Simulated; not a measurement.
The polar optical mode of CsI at 13 GPa, worked through

All numbers below come from an electronic-structure code, DFT PBE, scalar-relativistic, plane waves, PAW. Cutoff 420 eV, 6×6×6 k-points (Γ-centred), fixed occupations. No spin polarisation. Phonons by linear response, acoustic sum rule imposed.

The cell, relaxed at 13 GPa:
```xyz
2
Lattice="0.0000 3.3584 3.3584 3.3584 0.0000 3.3584 3.3584 3.3584 0.0000" Properties=species:S:1:pos:R:3 pbc="T T T"
Cs    0.0000    0.0000    0.0000
I     3.3584    3.3584    3.3584
```

Spin–orbit coupling is left out, which matters for heavy elements. Other phases may be more stable at this pressure.

Linear response gives ν_TO = 133.4 cm⁻¹, Born charges ±1.202 e (positive on Cs) and ε∞ = 3.796. The primitive cell holds 75.761 Å³, and the masses are 132.905 and 126.904 amu.

Q: Find ν_LO and the static dielectric constant.

A: The long-wave field adds a restoring force: ω_LO² − ω_TO² = Z*²e²/(ε_vac ε∞ μV). In these units ν_LO² − ν_TO² = 4.92064×10⁷ Z*²/(μ V ε∞) cm⁻², with μ = m₁m₂/(m₁ + m₂) = 64.918 amu: 3809 cm⁻². So ν_LO = √(133.4² + 3809) = 147.0 cm⁻¹, and the run gives 147.0. Lyddane–Sachs–Teller then gives ε0 = ε∞ (ν_LO/ν_TO)² = 4.61, against 4.61 in the run (it forms both from the same three quantities, so the match checks the arithmetic only). Between ν_TO and ν_LO the dielectric function is negative and an undamped crystal reflects fully: a reststrahlen band from 68.0 to 75.0 μm.

Q: What do the Clausius–Mossotti polarisability and the Szigeti charge come to?

A: With the Lorentz local field, α = (3V/4π)(ε∞ − 1)/(ε∞ + 2) = 8.72 Å³ for the pair, and e_S = 3Z*/(ε∞ + 2) = 0.62 e. The Born charge includes the electrons' response to the dipole's own local field, and e_S takes that enhancement out. The Lorentz field assumes point-like polarisable ions, a fair picture at this small ε∞.

Q: How strongly does a slow electron couple to the LO mode?

A: For one isotropic parabolic band, Fröhlich's constant is α_F = (1/ε∞ − 1/ε0) √(m* Ry/ħω_LO), with Ry = 13.606 eV, ħω_LO = 18.2 meV and m* in free-electron masses: α_F = 0.0464 × 27.32 × √m* = 1.27 √m*. The band mass isn't part of this run; for m* = 0.1, 0.3 and 1 it gives 0.40, 0.69, 1.27. In weak coupling the polaron lies α_F ħω_LO below the band edge (13 meV at m* = 0.3) with a mass m*(1 + α_F/6); past α_F of about 5 or 6 that expansion fails. A semilocal functional's ε∞ tends to be too large, which taken alone lowers α_F.

This rock-salt form isn't the usual stable structure of the compound at low pressure.

Timing: the PBE phonon run behind this took 53 s (wall time) on one thread (processor not recorded). The program was a development build.
